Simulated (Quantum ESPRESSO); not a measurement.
# HfPbO3 (Pm-3m) in Quantum ESPRESSO: a series of runs, part 2 of 2

Quantum ESPRESSO 7.5. Earlier steps stand in the parts before.

## Step 4: Single point, PBEsol+U

Contents of pw.in:

```
&CONTROL
  calculation = 'scf'
  prefix = 'pwscf'
  outdir = './tmp'
  pseudo_dir = './pseudo'
  tprnfor = .true.
  tstress = .true.
  disk_io = 'nowf'
/
&SYSTEM
  ibrav = 0
  nat = 5
  ntyp = 3
  ecutwfc = 45
  ecutrho = 360
  nbnd = 34
  occupations = 'smearing'
  smearing = 'fd'
  degauss = 0.00367493
/
&ELECTRONS
  conv_thr = 1d-09
  electron_maxstep = 120
  mixing_beta = 0.3
/
ATOMIC_SPECIES
Pb   207.2000 pb_pbesol_v1.uspp.F.UPF
Hf   178.4900 hf_pbesol_v1.uspp.F.UPF
O     15.9990 o_pbesol_v1.2.uspp.F.UPF
CELL_PARAMETERS bohr
   7.8527210061    0.0000000000    0.0000000000
   0.0000000000    7.8527210061    0.0000000000
   0.0000000000    0.0000000000    7.8527210061
ATOMIC_POSITIONS bohr
Pb     0.0000000000    0.0000000000    0.0000000000
Hf     3.9263605030    3.9263605030    3.9263605030
O      3.9263605030    3.9263605030    0.0000000000
O      3.9263605030    0.0000000000    3.9263605030
O      0.0000000000    3.9263605030    3.9263605030
K_POINTS automatic
7 7 7 0 0 0
HUBBARD {ortho-atomic}
U Hf-5d 8.0
```

Potentials or basis: GBRV 1.5 PBEsol.

Launch:

```bash
$ OMP_NUM_THREADS=1 mpirun -n 2 pw.x -nk 2 -in pw.in > pw.out
```

pw.out:

```text
This program is part of the open-source Quantum ESPRESSO suite
     for quantum simulation of materials; please cite
[... 6 lines left out ...]
     using ibrav=0 with symmetry is DISCOURAGED, use correct ibrav instead

     K-points division:     npool     =       2
     Subspace diagonalization in iterative solution of the eigenvalue problem:
     a serial algorithm will be used

     G-vector sticks info
     --------------------
     sticks:   dense  smooth     PW     G-vecs:    dense   smooth      PW
     Sum        1765     885    261                55803    19837    3191

     Using Slab Decomposition

     bravais-lattice index     =            0
     lattice parameter (alat)  =       7.8527  a.u.
     unit-cell volume          =     484.2398 (a.u.)^3
     number of atoms/cell      =            5
     number of atomic types    =            3
     number of electrons       =        44.00
     number of Kohn-Sham states=           34
     kinetic-energy cutoff     =      45.0000  Ry
     charge density cutoff     =     360.0000  Ry
     scf convergence threshold =      1.0E-09
     mixing beta               =       0.3000
     number of iterations used =            8  plain     mixing
     Exchange-correlation= SLA  PW   PSX  PSC
                           (   1   4  10   8   0   0   0)
     Hubbard projectors: ortho-atomic
     Hubbard parameters of DFT+U (Dudarev formulation) in eV:
     U(Hf-5d) =  8.0000

     Internal variables: lda_plus_u =T, lda_plus_u_kind = 0

     Internal variables: orbital_resolved =F, hub_pot_fix =F, apply_U = F

     celldm(1)=   7.852721  celldm(2)=   0.000000  celldm(3)=   0.000000
     celldm(4)=   0.000000  celldm(5)=   0.000000  celldm(6)=   0.000000

     crystal axes: (cart. coord. in units of alat)
               a(1) = (   1.000000   0.000000   0.000000 )
               a(2) = (   0.000000   1.000000   0.000000 )
               a(3) = (   0.000000   0.000000   1.000000 )

     reciprocal axes: (cart. coord. in units 2 pi/alat)
               b(1) = (  1.000000  0.000000  0.000000 )
               b(2) = (  0.000000  1.000000  0.000000 )
               b(3) = (  0.000000  0.000000  1.000000 )

     PseudoPot. # 1 for Pb read from file:
     pb_pbesol_v1.uspp.F.UPF
     Pseudo is Ultrasoft + core correction, Zval = 14.0
     Generated by new atomic code, or converted to UPF format
     Using radial grid of  899 points,  6 beta functions with:
                l(1) =   0
                l(2) =   0
                l(3) =   1
                l(4) =   1
                l(5) =   2
                l(6) =   2
     Q(r) pseudized with  6 coefficients,  rinner =    1.000   1.000   1.000
                                                       1.000   1.000

     PseudoPot. # 2 for Hf read from file:
     hf_pbesol_v1.uspp.F.UPF
     Pseudo is Ultrasoft + core correction, Zval = 12.0
     Generated by new atomic code, or converted to UPF format
     Using radial grid of  921 points,  8 beta functions with:
                l(1) =   0
                l(2) =   0
                l(3) =   0
                l(4) =   1
                l(5) =   1
                l(6) =   2
                l(7) =   2
                l(8) =   3
     Q(r) pseudized with  6 coefficients,  rinner =    1.200   1.200   1.200
                                                       1.200   1.200   1.200
                                                       1.200

     PseudoPot. # 3 for O  read from file:
     o_pbesol_v1.2.uspp.F.UPF
     Pseudo is Ultrasoft + core correction, Zval =  6.0
     Generated by new atomic code, or converted to UPF format
     Using radial grid of  737 points,  5 beta functions with:
                l(1) =   0
                l(2) =   0
                l(3) =   1
                l(4) =   1
                l(5) =   2
     Q(r) pseudized with  8 coefficients,  rinner =    0.900   0.900   0.900
                                                       0.900   0.900

     atomic species   valence    mass     pseudopotential
     Pb               14.00   207.20000     Pb( 1.00)
     Hf               12.00   178.49000     Hf( 1.00)
     O                 6.00    15.99900     O ( 1.00)

     48 Sym. Ops., with inversion, found

   Cartesian axes

     site n.     atom                  positions (alat units)
         1        Pb     tau(   1) = (   0.0000000   0.0000000   0.0000000  )
         2        Hf     tau(   2) = (   0.5000000   0.5000000   0.5000000  )
         3        O      tau(   3) = (   0.5000000   0.5000000   0.0000000  )
         4        O      tau(   4) = (   0.5000000   0.0000000   0.5000000  )
         5        O      tau(   5) = (   0.0000000   0.5000000   0.5000000  )

     number of k points=    20  Fermi-Dirac smearing, width (Ry)=  0.0037
                       cart. coord. in units 2pi/alat
        k(    1) = (   0.0000000   0.0000000   0.0000000), wk =   0.0058309
        k(    2) = (   0.0000000   0.0000000   0.1428571), wk =   0.0349854
        k(    3) = (   0.0000000   0.0000000   0.2857143), wk =   0.0349854
        k(    4) = (   0.0000000   0.0000000   0.4285714), wk =   0.0349854
        k(    5) = (   0.0000000   0.1428571   0.1428571), wk =   0.0699708
        k(    6) = (   0.0000000   0.1428571   0.2857143), wk =   0.1399417
[... 12 lines left out ...]
        k(   19) = (   0.2857143   0.4285714   0.4285714), wk =   0.1399417
        k(   20) = (   0.4285714   0.4285714   0.4285714), wk =   0.0466472

     Dense  grid:    55803 G-vectors     FFT dimensions: (  48,  48,  48)

     Smooth grid:    19837 G-vectors     FFT dimensions: (  36,  36,  36)

     Check: negative core charge=   -0.000004

     Initial potential from superposition of free atoms

     starting charge      41.9979, renormalised to      44.0000

     negative rho (up, down):  1.331E-01 0.000E+00

     STARTING HUBBARD OCCUPATIONS:

     =================== HUBBARD OCCUPATIONS ===================
     ------------------------ ATOM    2 ------------------------
     Tr[ns(  2)] =   2.00000
     eigenvalues:
       0.200  0.200  0.200  0.200  0.200
     eigenvectors (columns):
       1.000  0.000  0.000  0.000  0.000
       0.000  1.000  0.000  0.000  0.000
       0.000  0.000  1.000  0.000  0.000
       0.000  0.000  0.000  1.000  0.000
       0.000  0.000  0.000  0.000  1.000
     occupation matrix ns (before diag.):
       0.200  0.000  0.000  0.000  0.000
       0.000  0.200  0.000  0.000  0.000
       0.000  0.000  0.200  0.000  0.000
       0.000  0.000  0.000  0.200  0.000
       0.000  0.000  0.000  0.000  0.200

     Number of occupied Hubbard levels =    2.0000

     Atomic wfc used for Hubbard projectors are orthogonalized

     Starting wfcs are   34 randomized atomic wfcs

     Self-consistent Calculation

     iteration #  1     ecut=    45.00 Ry     beta= 0.30
     Davidson diagonalization with overlap
     ethr =  1.00E-02,  avg # of iterations =  4.6

     =================== HUBBARD OCCUPATIONS ===================
     ------------------------ ATOM    2 ------------------------
     Tr[ns(  2)] =   1.08891
     eigenvalues:
       0.069  0.069  0.069  0.168  0.168
     eigenvectors (columns):
      -0.000 -0.000 -0.000  0.478 -0.878
      -0.300  0.622 -0.723 -0.000 -0.000
      -0.382  0.616  0.689 -0.000 -0.000
       0.000  0.000  0.000 -0.878 -0.478
       0.874  0.483  0.053  0.000 -0.000
     occupation matrix ns (before diag.):
       0.168 -0.000 -0.000  0.000  0.000
      -0.000  0.069 -0.000  0.000  0.000
      -0.000 -0.000  0.069  0.000  0.000
       0.000  0.000  0.000  0.168 -0.000
       0.000  0.000  0.000 -0.000  0.069
[... 98 lines left out ...]
     iteration # 12     ecut=    45.00 Ry     beta= 0.30
     Davidson diagonalization with overlap
     ethr =  3.16E-12,  avg # of iterations =  3.5

     negative rho (up, down):  1.364E-01 0.000E+00

     End of self-consistent calculation

     =================== HUBBARD OCCUPATIONS ===================
     ------------------------ ATOM    2 ------------------------
     Tr[ns(  2)] =   1.63478
     eigenvalues:
       0.108  0.108  0.108  0.247  0.247
     eigenvectors (columns):
      -0.000 -0.000 -0.000  0.457 -0.889
      -0.296  0.646 -0.704 -0.000  0.000
      -0.394  0.589  0.706 -0.000 -0.000
       0.000  0.000  0.000 -0.889 -0.457
       0.870  0.487  0.080  0.000 -0.000
     occupation matrix ns (before diag.):
       0.247 -0.000  0.000  0.000  0.000
      -0.000  0.108 -0.000  0.000  0.000
       0.000 -0.000  0.108  0.000  0.000
       0.000  0.000  0.000  0.247 -0.000
       0.000  0.000  0.000 -0.000  0.108
[... 157 lines left out ...]
   -51.5461 -20.3088 -20.3085 -20.3085  -6.1468  -6.1188  -6.1188  -5.7512
    -5.7512  -5.2058  -5.1676  -5.1676   3.5756   5.2467   5.8161   5.8161
     6.2474   6.4155   6.4155   9.8290   9.8290   9.8573  15.0456  15.4651
    15.4651  19.0298  19.0514  19.1422  19.1422  20.3992  20.3992  20.7992
    23.4044  23.6999

     the Fermi energy is    11.0949 ev

!    total energy              =    -419.18153175 Ry
     estimated scf accuracy    <          3.4E-10 Ry
     smearing contrib. (-TS)   =      -0.00000000 Ry
     internal energy E=F+TS    =    -419.18153175 Ry

     The total energy is F=E-TS. E is the sum of the following terms:
     one-electron contribution =     -66.96149060 Ry
     hartree contribution      =      62.28606740 Ry
     xc contribution           =    -160.02514360 Ry
     ewald contribution        =    -254.86936485 Ry
     Hubbard energy            =       0.38839990 Ry

     convergence has been achieved in  12 iterations

     negative rho (up, down):  1.364E-01 0.000E+00

     Forces acting on atoms (cartesian axes, Ry/au):

     atom    1 type  1   force =     0.00000000    0.00000000    0.00000000
     atom    2 type  2   force =     0.00000000    0.00000000    0.00000000
     atom    3 type  3   force =     0.00000000    0.00000000    0.00000000
     atom    4 type  3   force =     0.00000000    0.00000000    0.00000000
     atom    5 type  3   force =     0.00000000    0.00000000    0.00000000

     Total force =     0.000000     Total SCF correction =     0.000000

     Computing stress (Cartesian axis) and pressure

     negative rho (up, down):  1.364E-01 0.000E+00
          total   stress  (Ry/bohr**3)                   (kbar)     P=        7.52
   0.00005112   0.00000000   0.00000000            7.52        0.00        0.00
   0.00000000   0.00005112   0.00000000            0.00        7.52        0.00
   0.00000000   0.00000000   0.00005112            0.00        0.00        7.52

=------------------------------------------------------------------------------=
   JOB DONE.
=------------------------------------------------------------------------------=
```

Results:

| Property | Result |
| --- | --- |
| Free energy | -5703.2553 eV |
| Pressure | 0.8 GPa |
| Band gap on the k mesh | 2.50 eV, indirect (least direct gap 2.68 eV) |

Levels at points of the mesh, in eV from the valence-band top:
```csv
k point,band 19,band 20,band 21,band 22,band 23,band 24,band 25,band 26
"(0.00, 0.00, 0.00)",-0.95,-0.57,-0.57,-0.57,6.30,6.30,6.30,6.41
```

Eigenvalues of the final occupation matrices:
| site | spin | trace | eigenvalues |
| --- | --- | --- | --- |
| Hf 2 5d | each | 0.82 | 0.11 0.11 0.11 0.25 0.25 |

Caveat: spin-orbit coupling is left out, which as a rule narrows the gap of such compounds by several tenths of an eV; an odd mesh through Γ misses points on the zone boundary, where band edges often lie.

## Step 5: The runs side by side

| U | gap on the mesh (eV) | pressure (GPa) |
| --- | --- | --- |
| Hf d U = 5 eV | 2.54 | -1.8 |
| Hf d U = 6 eV | 2.53 | -1.0 |
| Hf d U = 8 eV | 2.50 | 0.8 |

Alike in all rows: task single point; level PBEsol+U; potentials or basis GBRV 1.5 PBEsol; no spin polarisation; cell as given; k mesh 7 × 7 × 7; cutoff (eV) 612; smearing fermi-dirac 0.05 eV.

On the cell as given the gap runs from 2.50 eV (PBEsol+U) to 2.54 eV (PBEsol+U).

Caveats: spin-orbit coupling is left out, which as a rule narrows the gap of such compounds by several tenths of an eV; an odd mesh through Γ misses points on the zone boundary, where band edges often lie.

Total energies depend on the potentials used, so only differences within one code and one set of settings carry meaning.
